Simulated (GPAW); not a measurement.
# FeO2: equation of state with PBEsol

FeO2:

```
Fe O
1.0
     1.49585    0.86363    4.92114
    -1.49585    0.86363    4.92114
     0.00000   -1.72726    4.92114
Fe O
1 2
Direct
  0.50000 0.50000 0.50000
  0.23208 0.23208 0.23208
  0.76792 0.76792 0.76792
```

The cell comes from a database or a generator and needn't be the stable form of this composition.

- Program: GPAW 26.7.0
- Task: equation of state
- Functional: PBEsol
- Potentials or basis: PAW data sets generated in the run's folder for this functional
- Cutoff: 800 eV
- Basis: pw
- k mesh: 7 × 7 × 7
- Occupations: fermi-dirac, width 0.05 eV
- Spin: collinear spin, ferromagnetic start
- Starting moments: [3.0, 0.0, 0.0] μB
- Ranks: 4
- Maxiter: 150
- Eos scales: [0.94, 0.96, 0.98, 1.0, 1.02, 1.04, 1.06]

```json
{"Equilibrium volume": "10.91 Å³/atom (rough: see the caveat)", "Bulk modulus at fixed shape and positions": "211 GPa (rough)"}
```

Energy against volume, from the lowest point:
```csv
volume (Å³/atom),energy (meV/atom)
11.952,0.00
12.206,26.50
12.461,56.91
12.715,90.64
12.969,127.27
13.224,166.46
13.478,207.77
```

Wall time 6.9 min on 4 MPI ranks on Arm Neoverse V2 (shared host), peak memory 0.45 GiB a rank.

Caveat: the minimum lies near or beyond the end of the volumes run; the cell was scaled at fixed shape and fractional positions, which overstates the stiffness of a crystal with free parameters, most of all of layers and chains; the program warned that so skewed a cell can give wrong results.
